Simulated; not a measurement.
# LiIn: the change of pressure and energy less free atoms with volume scale

Results calculated with an electronic-structure code, not measured. Periodic Kohn-Sham DFT of a crystal at fixed atoms, scaled to volume_scale times the given cell; pressure positive in compression, energy less spherical unpolarised free atoms, largest_vzz the field gradient of largest size among the nuclei.

The cell before it is scaled or strained (space group Fd-3m, No. 227):
```
LiIn
1.0
      0.0000     3.3930     3.3930
      3.3930     0.0000     3.3930
      3.3930     3.3930     0.0000
Li In
2 2
Direct
  0.00000 0.00000 0.00000
  0.25000 0.25000 0.25000
  0.50000 0.50000 0.50000
  0.75000 0.75000 0.75000
```

Settings of every row: method all-electron LAPW; functional PBEsol; relativity scalar; k mesh 9x9x9; filling fermi-dirac; smearing width 0.03 eV; basis error target 1 meV/atom; nucleus gaussian.

Atom start moment: 0 on all atoms.

```csv
row,volume scale,V (Å³/atom),pressure (GPa),energy less free atoms (eV/atom)
1,0.94,18.359,2.587,-2.7582
2,0.98,19.14,?,?
3,1,19.531,-0.119,-2.7666
4,1.01,19.726,-0.484,-2.7663
5,1.04,20.312,-1.461,-2.7626
```

Question: what pressure and energy less free atoms should row 2 give?

Worked fit of pressure. Take u = (V_r/V)^(2/3) − 1 with V_r = 19.628 Å³ an atom, which is twice the finite (Eulerian) strain; such expansions in the strain, on which the Birch-Murnaghan equation of state is built, carry the rest volume and the bulk modulus. The shown rows have u = 0.04557, 0.00331, -0.00331, -0.02258. Least squares give pressure = −0.3035 + 55.291 × u + 178.6 × u² GPa; a straight line predicts inner rows, each left out in turn, worse (root mean square 0.12 against 0.0011 GPa). The rows lie off it by 0.000, 0.000, 0.001, 0.000. The pressure vanishes at u = 0.0054, or V = 19.47 Å³ an atom, and there the bulk modulus at fixed shape and fractions is B = −V dP/dV = (2/3)(1 + u) dP/du = 38.4 GPa. The withheld row has u = 0.01693, so the fit gives −0.3035 + 55.291 × (0.01693) + 178.6 × (0.01693)² = 0.684 GPa.

The calculation gave 0.675 GPa. The fit lies 0.009 GPa (1.3 % of the value, 0.22 % of the column's range) above it; its largest miss of a shown row is 0.001 GPa.

Worked fit of energy less free atoms. Take u = (V_r/V)^(2/3) − 1 with V_r = 19.628 Å³ an atom, which is twice the finite (Eulerian) strain; such expansions in the strain, on which the Birch-Murnaghan equation of state is built, carry the rest volume and the bulk modulus. The shown rows have u = 0.04557, 0.00331, -0.00331, -0.02258. Least squares give energy less free atoms = −2.7665 − 0.0551 × u + 5.208 × u² eV/atom; a straight line predicts inner rows, each left out in turn, worse (root mean square 0.0035 against 6.7e-05 eV/atom). All shown rows lie on it to the printed digit. Its lowest point lies at u = 0.0053, or V = 19.47 Å³ an atom, and the curvature there gives the bulk modulus at fixed shape and fractions, B = (4/9)(1 + u)² E″(u)/V = 38.5 GPa. The withheld row has u = 0.01693, so the fit gives −2.7665 − 0.0551 × (0.01693) + 5.208 × (0.01693)² = -2.7659 eV/atom.

The calculation gave -2.766 eV/atom. The fit lies 0.0001 eV/atom (1.2 % of the column's range) above it, one unit of the last digit.

Timing: 5 timed runs behind this (inputs of 4 atoms) needed 30 to 47 s of wall time each (median 31 s), on one thread of Arm Neoverse V1. Launch command: `dft run input.yaml --threads 1 --pin off --max-ram 4096MiB --backend cpu --events-out ev --progress --plain --runs-dir out`. The hosts were shared, so the times are rough. The program was a development build.
